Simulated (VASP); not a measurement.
The system is LiO.

```
CELL_PARAMETERS angstrom
2.67161 0.00000 0.00000
0.00000 2.67161 0.00000
0.00000 0.00000 2.13188
ATOMIC_POSITIONS crystal
O 0.50000 0.50000 0.50000
Li 0.00000 0.00000 0.00000
```

The cell comes from a database or a generator and needn't be the stable form of this composition.

| Item | Value |
| --- | --- |
| Program | VASP 6.6.1 |
| Task | single point |
| Functional | PBE |
| Potentials or basis | VASP PAW PBE potentials, release 64 (O_s, Li_sv) |
| Cutoff | 900 eV |
| k mesh | 12 × 12 × 15 |
| Occupations | gaussian, width 0.05 eV |
| Spin | no spin polarisation |

On this cell: pressure -1.4 GPa; largest force under 0.003 eV/Å; band gap on the k mesh none (metal or under the smearing width).

The same run follows on a disturbed copy (grid = ENCUT=900 k=12x12x15 ISMEAR=0 SIGMA=0.05 PREC=Accurate EDIFF=1e-08 LREAL=False ADDGRID=False LASPH=True; atoms moved at random, drawn with an rms of 0.1 Å):

```
CELL_PARAMETERS angstrom
2.67161 0.00000 0.00000
0.00000 2.67161 0.00000
0.00000 0.00000 2.13188
ATOMIC_POSITIONS crystal
O 0.45877 0.50346 0.48664
Li 0.02328 0.01034 0.04925
```

What changes?

The energy (extrapolated to zero smearing) moves by +16.3 meV/atom; pressure 0.4 GPa; largest force 0.327 eV/Å; band gap on the k mesh none (metal or under the smearing width).

Forces in eV/Å, atoms in the order of the input:
```
O    0.273  0.040  0.177
Li  -0.273 -0.040 -0.177
```

Stress tensor (GPa, compression positive):
```
-0.64  0.41  1.61
 0.41  0.70  0.21
 1.61  0.21  1.18
```

Caveats: an odd number of electrons without spin polarisation forces a metal; a magnetic or distorted state may lie lower.

Cost: of two timed runs behind this (PBE single point; inputs of 2 atoms), the shorter took 72 s of wall time and the longer 5.6 min, on one MPI rank of Intel Xeon Platinum 8175M (Skylake/Cascade Lake). Launch command: `mpirun -np 1 vasp_std > vasp.out`. The hosts were shared with other jobs.
